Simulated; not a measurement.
Runs of the program on Al2Cu. Symmetry: I4/mmm, No. 139, tetragonal system. Conventional cell: a = 4.061 Å, b = 4.061 Å, c = 5.702 Å, α = 90.00°, β = 90.00°, γ = 90.00°. Cu (site symmetry 4/mmm) is surrounded by 8 Al at 2.48 Å. Al (site symmetry -4m2) has 4 Cu at 2.48 Å and 2 Al at 2.85 Å as nearest neighbours. The cell comes from a database or a generator and needn't be the stable form of this composition.

| task | level | cutoff (eV) | basis error allowed | pressure (GPa) | V0 of scaled cells (Å³/atom) | B0 (GPa) |
| --- | --- | --- | --- | --- | --- | --- |
| band structure | LDA | 240 | 0.002 eV/atom | (b) | - | - |
| equation of state | r2SCAN | - | 0.002 eV/atom | - | 15.72 | 106 |
| band structure | r2SCAN | 239 | 0.002 eV/atom | 0.4 | - | - |
| single point | PBEsol | 261 | 0.001 eV/atom | -0.1 | - | - |
| equation of state | PBEsol | - | 0.001 eV/atom | - | 15.65 | 104 |
| band structure | PBEsol | 239 | 0.002 eV/atom | -0.1 | - | - |
| equation of state | LDA | - | 0.002 eV/atom | - | (a) | (c) |

Alike in all rows: potentials or basis all-electron LAPW, scalar-relativistic; no spin polarisation; cell as given; k mesh 9 × 9 × 9; smearing fermi-dirac 0.05 eV.

Q: Estimate the missing entries.

A: (a) 15.19; (b) -3.2; (c) 111.

Caveats: the cell was scaled at fixed shape and fractional positions, which overstates the stiffness of a crystal with free parameters, most of all of layers and chains (some runs).

Not every run made on this cell is shown here.

Wall times with 3 atoms in the input: LDA band structure, 12 s; PBEsol band structure, 13 s; PBEsol single point, 14 s; r2SCAN band structure, 15 s; LDA equation of state, 71 s; r2SCAN equation of state, 77 s; PBEsol equation of state, 94 s. They ran on 2 threads of Arm Neoverse V2. Each time covers all that its run computed. The hosts were shared with other jobs. The program was a development build.
